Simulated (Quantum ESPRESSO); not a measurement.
# TiSi under changes of volume

One of the cells (14.684 Å³/atom); the others are scaled copies at fixed shape and fractional positions:

```
Ti Si
1.0
     3.79895    0.00000    0.00000
     0.00000    1.80670    2.13948
     0.00000   -1.80670    2.13948
Ti Si
1 1
Direct
  0.00000 0.04484 0.04484
  0.50000 0.55666 0.55666
```

The cell comes from a database or a generator and needn't be the stable form of this composition.

```yaml
Program: Quantum ESPRESSO 7.5
Functional: r2SCAN
Potentials_or_basis: SG15 PBE 1.2
Cutoff: 952 eV
Density_cutoff: 3810 eV
k_mesh: 6 × 8 × 8
Occupations: fermi-dirac, width 0.05 eV
Spin: no spin polarisation
```

```tsv
volume (Å³/atom)	energy over the lowest point (meV/atom)	pressure (GPa)	largest force (eV/Å)
13.803	?	?	?
14.097	6.38	4.9	0.050
14.391	0.38	1.7	0.045
14.684	0.00	-1.2	0.040
14.978	4.69	-3.8	0.035
15.272	13.97	-6.2	0.029
15.566	27.37	-8.3	0.024
```

Problem. What does the run at 13.803 Å³/atom give?

Solution. Energy over the lowest point 18.57 meV/atom; pressure 8.4 GPa; largest force 0.054 eV/Å.

Worked out: A Birch-Murnaghan fit of order 3 (a polynomial in V^(-2/3)) to the other rows has its minimum at 14.56 Å³/atom with B0 = V·E''(V) = 143 GPa and B' = 4.1 at fixed shape and positions, which overstates the stiffness. It gives 18.64 meV/atom at 13.803 Å³/atom, against the run's 18.57, and -dE/dV = 8.5 GPa, against 8.4.

Energies are extrapolated to zero smearing.

Caveats: the potentials were made for another functional, which shifts forces and pressure.

Cost: 7 timed runs behind this (r2SCAN single point; inputs of 2 atoms) took 81 to 97 s of wall time each (median 90 s), on 2 MPI ranks of Arm Neoverse V2. Launch command: `OMP_NUM_THREADS=1 mpirun -n 2 pw.x -nk 2 -in pw.in > pw.out`. The hosts were shared with other jobs.
